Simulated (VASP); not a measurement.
# GaAs (Imm2) in VASP: a series of runs

Runs on GaAs. Level: r2SCAN. Tasks: single point.

All numbers are computed with VASP 6.6.1; they aren't measurements. Logs are shortened: lines on timing, memory, paths and dates and some standing lists are left out, and cuts for length are marked.

### Step 1. The crystal as given

Symmetry: Imm2, No. 44, orthorhombic system. Conventional cell: a = 4.956 Å, b = 5.263 Å, c = 2.970 Å, α = 90.00°, β = 90.00°, γ = 90.00°. Around As (site symmetry mm2) lie 4 Ga at 2.67 to 2.69 Å and 2 As at 2.97 Å. Ga (site symmetry mm2) is surrounded by 4 As at 2.67 to 2.69 Å and 2 Ga at 2.97 Å.

Measurements of this composition are mostly on another form, of space group No. 216.

### Step 2. Single point, r2SCAN

INCAR reads:

```
ADDGRID  = F            
ALGO     = Normal         # electronic algorithm
EDIFF    = 1E-5           # SCF threshold, eV
ENCUT    = 400            # plane-wave cutoff, eV
ISIF     = 2              # what is computed and relaxed
ISMEAR   = 0              # smearing method
LASPH    = T              # aspherical terms in the spheres
LCHARG   = F              # write CHGCAR
LMIXTAU  = T            
LREAL    = F              # projectors in reciprocal space
LWAVE    = F              # write WAVECAR
METAGGA  = R2SCAN         # meta-GGA
NBANDS   = 16             # bands
NELM     = 100            # most SCF steps
PREC     = Accurate       # precision mode
SIGMA    = 0.05           # smearing width, eV
```

KPOINTS reads:

```
k-points
0
Gamma
  5 5 5
```

POSCAR reads:

```
GaAs
1.0
   -2.4780500000      2.6317040000      1.4848330000
    2.4780500000     -2.6317040000      1.4848330000
    2.4780500000      2.6317040000     -1.4848330000
As Ga
1 1
Direct
    0.9352960000      0.9226170000     -0.0160280000
    0.5929210000      0.1123900000      0.5106690000
```

Potentials or basis: VASP PAW PBE potentials, release 64 (As, Ga_d).

Command:

```sh
cat potpaw_PBE.64/As/POTCAR potpaw_PBE.64/Ga_d/POTCAR > POTCAR
mpirun -np 1 vasp_std > vasp.out
```

OUTCAR:

```text
EDIFF = 1E-5
   ENCUT = 400
   ISIF = 2
   ISMEAR = 0
   LASPH = T
   LREAL = F
   METAGGA = R2SCAN
   NELM = 100
   PREC = Accurate

 Found     63 irreducible k-points:

 Following reciprocal coordinates:
            Coordinates               Weight
  0.000000  0.000000  0.000000      1.000000
  0.200000  0.000000  0.000000      2.000000
  0.000000  0.200000 -0.200000      2.000000
  0.400000  0.000000  0.000000      2.000000
  0.000000  0.400000 -0.400000      2.000000
 -0.000000  0.200000  0.000000      2.000000
   k-points           NKPTS =     63   k-points in BZ     NKDIM =     63   number of bands    NBANDS=     16
   number of dos      NEDOS =    301   number of ions     NIONS =      2
   total plane-waves  NPLWV =  21952
   dimension x,y,z NGX =    28 NGY =   28 NGZ =   28
   dimension x,y,z NGXF=    56 NGYF=   56 NGZF=   56
   ions per type =               1   1
   NGX,Y,Z   is equivalent  to a cutoff of  11.91, 11.91, 11.91 a.u.
   NGXF,Y,Z  is equivalent  to a cutoff of  23.82, 23.82, 23.82 a.u.
 SYSTEM =  unknown system
   PREC   = accura    normal or accurate (medium, high low for compatibility)
   ISTART =      0    job   : 0-new  1-cont  2-samecut
   ICHARG =      2    charge: 1-file 2-atom 10-const
   ISPIN  =      1    spin polarized calculation?
   LNONCOLLINEAR =      F non collinear calculations
   LSORBIT =      F    spin-orbit coupling
   LASPH  =      T    aspherical Exc in radial PAW
   ENCUT  =  400.0 eV  29.40 Ry    5.42 a.u.   6.37  6.37  6.37*2*pi/ulx,y,z
   NELM   =    100;   NELMIN=  2; NELMDL= -5     # of ELM steps
   EDIFF  = 0.1E-04   stopping-criterion for ELM
   LREAL  =      F    real-space projection
   EDIFFG = 0.1E-03   stopping-criterion for IOM
   NSW    =      0    number of steps for IOM
   IBRION =     -1    ionic relax: 0-MD 1-quasi-New 2-CG
   NFREE  =      0    steps in history (QN), initial steepest desc. (CG)
   ISIF   =      2    stress and relaxation
   ISYM   =      2    0-nonsym 1-usesym 2-fastsym
   POTIM  = 0.5000    time-step for ionic-motion
   TEBEG  =    0.0;   TEEND  =   0.0 temperature during run
   PSTRESS=    0.0 pullay stress
   NELECT =      18.0000    total number of electrons
   NUPDOWN=      -1.0000    fix difference up-down
   EMIN   =  10.00;   EMAX   =-10.00  energy-range for DOS
   EFERMI =   0.00;   METHOD = LEGACY
   ISMEAR =     0;   SIGMA  =   0.05  broadening in eV -4-tet -1-fermi 0-gaus
   EFERMI_NEDOS =   21; number of points for ismear=-14 and -15
   IALGO  =     38    algorithm
   IMIX   =      4    mixing-type and parameters
     AMIX     =   0.40;   BMIX     =  1.00
     AMIX_MAG =   1.60;   BMIX_MAG =  1.00
  volume/ion in A,a.u.               =      19.37       130.69
  Fermi-wavevector in a.u.,A,eV,Ry     =   1.268053  2.396273 21.877605  1.607959
  Thomas-Fermi vector in A             =   2.401168
   LORBIT       =      0    0 simple, 1 ext, 2 COOP (PROOUT), +10 PAW based schemes
   METAGGA = R2SCAN    functional components
   LHFCALC =     F    Hartree Fock is set to
   AEXX    =    0.0000 exact exchange contribution
   IVDW    =     0    specifies the selected vdW correction
   LEPSILON=     F    determine dielectric tensor
   LRPA    =     F    only Hartree local field effects (RPA)
 non-spin polarized calculation
 Gauss-broadening in eV      SIGMA  =   0.05
  energy-cutoff  :      400.00
  volume of cell :       38.73
 maximum number of plane-waves:       720
 NGX is ok and might be reduce to    28
   NGX = 13   NGY = 13   NGZ = 13

 number of electron      18.0000001 magnetization

 Free energy of the ion-electron system (eV)
  ---------------------------------------------------
  ext. energy  EPLUGINS =         0.00000000
  ---------------------------------------------------
  free energy    TOTEN  =       -25.88283870 eV

  energy without entropy =      -25.87959410  energy(sigma->0) =      -25.88121640

 E-fermi :   5.4774     XC(G=0): -11.4370

 val. band max:        5.4742283081   @ k =  -0.2000  -0.2000   0.2000
 cond. band min:       5.4908467520   @ k =  -0.0000   0.0000   0.2000
 fundamental gap:      0.0166184439
 Fermi energy:         5.4773983857

 k-point     1 :       0.0000    0.0000    0.0000
  band No.  band energies     occupation
      1     -10.1696      2.00000
      2     -10.0042      2.00000
      3     -10.0025      2.00000
      4      -9.9740      2.00000
      5      -9.9514      2.00000
      6      -8.5553      2.00000
[... 8 lines left out ...]
     15      16.6302      0.00000
     16      17.8244      0.00000

 k-point     2 :       0.2000    0.0000    0.0000
  band No.  band energies     occupation
      1     -10.0914      2.00000
      2     -10.0194      2.00000
      3     -10.0106      2.00000
      4      -9.9889      2.00000
      5      -9.9785      2.00000
      6      -7.7159      2.00000
[... 8 lines left out ...]
     15      15.0105      0.00000
     16      18.9379      0.00000

 k-point     3 :       0.0000    0.2000   -0.2000
  band No.  band energies     occupation
      1     -10.0920      2.00000
      2     -10.0186      2.00000
      3     -10.0106      2.00000
      4      -9.9886      2.00000
      5      -9.9792      2.00000
      6      -7.7169      2.00000
[... 8 lines left out ...]
     15      15.0239      0.00000
     16      18.9360      0.00000

 k-point     4 :       0.4000    0.0000    0.0000
  band No.  band energies     occupation
      1     -10.0867      2.00000
      2     -10.0539      2.00000
      3     -10.0211      2.00000
      4      -9.9574      2.00000
      5      -9.9446      2.00000
      6      -5.5130      2.00000
[... 8 lines left out ...]
     15      15.8709      0.00000
     16      19.8116      0.00000

 k-point     5 :       0.0000    0.4000   -0.4000
  band No.  band energies     occupation
      1     -10.0864      2.00000
      2     -10.0554      2.00000
      3     -10.0199      2.00000
      4      -9.9582      2.00000
      5      -9.9441      2.00000
      6      -5.5195      2.00000
[... 8 lines left out ...]
     15      15.8959      0.00000
     16      19.8451      0.00000

 k-point     6 :      -0.0000    0.2000    0.0000
  band No.  band energies     occupation
      1     -10.0902      2.00000
      2     -10.0283      2.00000
      3     -10.0020      2.00000
      4      -9.9992      2.00000
      5      -9.9713      2.00000
      6      -7.6823      2.00000
[... 8 lines left out ...]
     15      16.0820      0.00000
     16      16.1174      0.00000

 [... further k-points ...]
[... 5 lines left out ...]
  --------------------------------------------------------------------------------------
  -------------------------------------------------------------------------------------
  Total       -0.9085910     -1.5614496      0.8010305     -0.0436729     -0.0141255      0.4097270
  in kB      -37.5832478    -64.5883002     33.1340813     -1.8064990     -0.5842935     16.9480784
  external PRESSURE =     -23.0124889 kB  Pullay stress =       0.0000000 kB

 VOLUME and BASIS-vectors are now :
 -----------------------------------------------------------------------------
  energy-cutoff  :      400.00
  volume of cell :       38.73
      direct lattice vectors                 reciprocal lattice vectors
    -2.478050000  2.631704000  1.484833000     0.000000000  0.189990972  0.336738206
     2.478050000 -2.631704000  1.484833000     0.201771554  0.000000000  0.336738206
     2.478050000  2.631704000 -1.484833000     0.201771554  0.189990972  0.000000000

 POSITION                                       TOTAL-FORCE (eV/Angst)
 -----------------------------------------------------------------------------------
      2.40691      2.62289      1.29766         0.302399     -0.031438      0.097286
      0.07468      2.60855      0.28901        -0.302399      0.031438     -0.097286
 -----------------------------------------------------------------------------------
    total drift:                                0.001597     -0.003518      0.000594

  FREE ENERGIE OF THE ION-ELECTRON SYSTEM (eV)
  ---------------------------------------------------
  free  energy   TOTEN  =       -25.8828386967 eV

  energy  without entropy=      -25.8795941018  energy(sigma->0) =      -25.88121640
```

Wall time 66 s (1 thread of Intel Xeon 6975P-C (Granite Rapids), shared host); peak memory 0.18 GiB.

These settings aren't checked as converged: the numbers below hold their error.

Results:

```
Free energy            : -25.8828 eV
Pressure               : -2.3 GPa
Largest force          : 0.319 eV/Å
Band gap on the k mesh : none (metal or under the smearing width)
```

Caveat: the k mesh is coarse (spacing up to 0.49 Å⁻¹), so the values aren't converged; the PAW data sets were made with another functional, which shifts forces and pressure a little.

### Step 3. Single point, r2SCAN

Edit INCAR of step 2 so:

```diff
@@ -1,4 +1,4 @@
-ADDGRID  = F            
+ADDGRID  = T            
 ALGO     = Normal         # electronic algorithm
-EDIFF    = 1E-5           # SCF threshold, eV
+EDIFF    = 1E-6           # SCF threshold, eV
 ENCUT    = 400            # plane-wave cutoff, eV
```

KPOINTS is that of step 2.

POSCAR reads:

```
GaAs
1.0
   -2.4780500000      2.6317040000      1.4848330000
    2.4780500000     -2.6317040000      1.4848330000
    2.4780500000      2.6317040000     -1.4848330000
As Ga
1 1
Direct
    0.9524160000      0.9524160000      0.0000000000
    0.6020630000      0.1020630000      0.5000000000
```

Potentials or basis: VASP PAW PBE potentials, release 64 (As, Ga_d).

Command:

```sh
cat potpaw_PBE.64/As/POTCAR potpaw_PBE.64/Ga_d/POTCAR > POTCAR
mpirun -np 1 vasp_std > vasp.out
```

OUTCAR:

```text
EDIFF = 1E-6
   ENCUT = 400
   ISIF = 2
   ISMEAR = 0
   LASPH = T
   LREAL = F
   METAGGA = R2SCAN
   NELM = 100
   PREC = Accurate

 Found     27 irreducible k-points:

 Following reciprocal coordinates:
            Coordinates               Weight
  0.000000  0.000000  0.000000      1.000000
  0.200000  0.000000  0.000000      4.000000
  0.400000  0.000000  0.000000      4.000000
 -0.000000  0.200000  0.000000      4.000000
  0.200000  0.200000  0.000000      8.000000
  0.400000  0.200000  0.000000      8.000000
[... 175 lines left out ...]
      4      -9.9369      2.00000
      5      -9.9246      2.00000
      6      -4.8904      2.00000
[... 8 lines left out ...]
     15      16.8006      0.00000
     16      18.6633      0.00000

 [... further k-points ...]
[... 5 lines left out ...]
  --------------------------------------------------------------------------------------
  -------------------------------------------------------------------------------------
  Total       -1.1944790     -1.4191865      0.5068653      0.0000000      0.0000000      0.0000000
  in kB      -49.4088106    -58.7036818     20.9661396      0.0000000      0.0000000      0.0000000
  external PRESSURE =     -29.0487843 kB  Pullay stress =       0.0000000 kB

 VOLUME and BASIS-vectors are now :
 -----------------------------------------------------------------------------
  energy-cutoff  :      400.00
  volume of cell :       38.73
      direct lattice vectors                 reciprocal lattice vectors
    -2.478050000  2.631704000  1.484833000     0.000000000  0.189990972  0.336738206
     2.478050000 -2.631704000  1.484833000     0.201771554  0.000000000  0.336738206
     2.478050000  2.631704000 -1.484833000     0.201771554  0.189990972  0.000000000

 POSITION                                       TOTAL-FORCE (eV/Angst)
 -----------------------------------------------------------------------------------
      0.00000      0.00000      2.82836        -0.000000      0.000000     -0.034596
      0.00000      2.63170      0.30309         0.000000     -0.000000      0.034596
 -----------------------------------------------------------------------------------
    total drift:                               -0.000045      0.000008     -0.003775

  FREE ENERGIE OF THE ION-ELECTRON SYSTEM (eV)
  ---------------------------------------------------
  free  energy   TOTEN  =       -25.9032597227 eV

  energy  without entropy=      -25.8998348062  energy(sigma->0) =      -25.90154726
```

Run time: 43 s. Hardware: 1 thread of Intel Xeon 6975P-C (Granite Rapids), shared host; peak memory 0.23 GiB.

These settings aren't checked as converged: the numbers below hold their error.

What came out:

| Quantity | Value |
| --- | --- |
| Free energy | -25.9033 eV |
| Pressure | -2.9 GPa |
| Largest force | 0.035 eV/Å |
| Band gap on the k mesh | none (metal or under the smearing width) |

Caveat: the k mesh is coarse (spacing up to 0.49 Å⁻¹), so the values aren't converged; the PAW data sets were made with another functional, which shifts forces and pressure a little.

### Step 4. The reference run

An earlier run on the cell as given: functional PBE; potentials or basis VASP PAW PBE potentials, release 64 (As, Ga_d); cutoff 520 eV; k mesh 10 × 10 × 10; occupations fermi-dirac, width 0.05 eV; no spin polarisation.

* Pressure: 0.0 GPa
* Largest force: 0.014 eV/Å
* Band gap on the k mesh: none (metal or under the smearing width)
